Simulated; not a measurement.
Two states of NiF$_{2}$

```
F Ni
1.0
     4.60267    0.00000    0.00000
     0.00000    4.60267    0.00000
     0.00000    0.00000    3.05241
F Ni
4 2
Direct
  0.30369 0.30369 0.00000
  0.19631 0.80369 0.50000
  0.69631 0.69631 0.00000
  0.80369 0.19631 0.50000
  0.00000 0.00000 0.00000
  0.50000 0.50000 0.50000
```

Single point with r2SCAN, with U_eff = 4.47 eV on Ni d (all-electron-ortho-atomic projectors). Cutoff 500 eV, PAW datasets, 5×5×8 Γ-centred k mesh, fermi-dirac filling (width 0.1 eV).

State A: Ni5 up, Ni6 up (collinear spin). State B: Ni5 up, Ni6 down (collinear spin).

Problem. Which state is lower, and how do they differ?

Solution. State B is lower by 5.1 meV an atom at zero smearing.

```tsv
state	free energy (meV/atom)	largest moment in a small sphere (μB)	net moment (μB/cell)	gap on mesh (eV)	pressure (GPa)	largest force (eV/Å)
A	5.1	1.77	4.00	5.35	5.9	0.09
B	0.0	1.76	0.00	5.88	5.6	0.11
```

Origin: a database entry at a rescaled volume. Caveats: gaps of Fe, Co and Ni magnets come out low on these datasets; an odd or shifted mesh can miss the band edges, so this level's true gap may be smaller.

Cost: of two timed runs behind this (inputs of 6 atoms), the shorter took 45 s of wall time and the longer 55 s, on one thread (processor not recorded). The program was a development build.
